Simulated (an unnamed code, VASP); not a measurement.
One calculation of TiS, two programs

```
Ti S
1.0
     3.30004    0.00000    0.00000
    -1.65002    2.85792    0.00000
     0.00000    0.00000    3.25150
Ti S
1 1
Cartesian
  1.6500 0.9526 0.0000
  0.0000 0.0000 1.6258
```

Alike in both runs: task relaxation of shape and atoms at fixed volume; functional PBE; k mesh 15 × 15 × 14; occupations gaussian, width 0.1 eV; no spin polarisation.

```csv
,VASP,unnamed code
version,VASP 6.6.1,unnamed code
potentials or method,"VASP PAW PBE potentials, release 64 (Ti_sv, S)","scalar-relativistic, plane waves, PAW"
plane-wave cutoff (eV),600,420
valence electrons in the cell,18,18
```

|  | VASP | unnamed code | unnamed code less VASP |
| --- | --- | --- | --- |
| gap on the k mesh at the Fermi level, each at its own relaxed structure (eV) | none | none | - |
| relaxed volume (Å³/atom) | 15.33 | 15.33 | 0.000 |
| relaxed cell length with the largest relative difference (Å) | 3.243 | 3.241 | -0.0018 |

A gap of «none» marks a metal or a gap that the smearing closes.

How long it took:

- unnamed code: 38 s of wall time on 1 thread of an Arm Neoverse V1, started by `dft run input.yaml --threads 1 --pin off --max-ram 2560MiB --backend cpu --events-out ev --progress --plain --runs-dir out`.

Each run was timed once on a host shared with other jobs, which can slow it. The unnamed code's time covers its whole relaxation, of 4 steps. The unnamed code was a development build.
